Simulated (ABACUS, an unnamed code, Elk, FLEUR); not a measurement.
# SiC: energy against volume and a worked fit

Symmetry: F-43m, No. 216, cubic system. The conventional cell has a = 4.358 Å, b = 4.358 Å, c = 4.358 Å, α = 90.00°, β = 90.00°, γ = 90.00°. Si (site symmetry -43m) has 4 C at 1.89 Å as nearest neighbours. Around C (site symmetry -43m) lie 4 Si at 1.89 Å.

The cell was scaled at fixed shape and fractions and run with the unnamed code, all-electron LAPW, scalar-relativistic; PBE, k mesh 10 × 10 × 10 on the cell of 2 atoms, fermi-dirac occupations of 0.05 eV, no spin polarisation, no spin-orbit coupling. Energies are those that the program minimises, any entropy of the smearing included.

```csv
V (Å³/atom),energy over the lowest row (meV/atom)
9.7252,42.99
9.9321,22.29
10.1391,?
10.3460,1.42
10.5529,0.00
10.7598,3.86
10.9667,12.51
```

Question: Fit the third-order Birch-Murnaghan form, give V0, B0 and B′, and predict the energy left open.

Answer: With y = (V0/V)^(2/3), E = E0 + (9 V0 B0/16) [(y - 1)³ B′ + (y - 1)² (6 - 4y)]. Least squares through the rows shown give V0 = 10.5023 Å³/atom, E0 = -0.16 meV, B0 = 212.2 GPa (1 eV/Å³ = 160.218 GPa) and B′ = 3.90, with a largest miss of 0.01 meV. At V = 10.1391 the form with these constants gives 8.65 meV; the run gave 8.65 meV an atom. Other set-ups at this level, from all their volumes (Å³/atom, GPa): ABACUS, PseudoDojo NC SR 0.4.1 PBE standard, plane waves: V0 10.503, B0 211.6; the unnamed code, unnamed-code PAW (earlier soft set): V0 10.501, B0 212.9; Elk, all-electron APW+lo, large basis: V0 10.513, B0 212.2; FLEUR, all-electron, FLAPW: V0 10.503, B0 212.2. Measured volume: 10.36 Å³/atom at 298 K (pmc:9505936, doi:10.3390/ma15186229), so the fit lies +1.4 % from it. Measured modulus: 228 GPa at 300 K (arxiv:1808.08201), so the fit lies -6.9 % from it. The runs are for a static lattice.

Wall times with 2 atoms in the input, where recorded: PBE equation of state in the unnamed code (2 runs), 7.2 to 80 s each on one thread. They ran on various AMD EPYC and Intel Xeon processors. Each time covers all that its run computed. The hosts were shared, so the times are rough. The unnamed code was a development build.
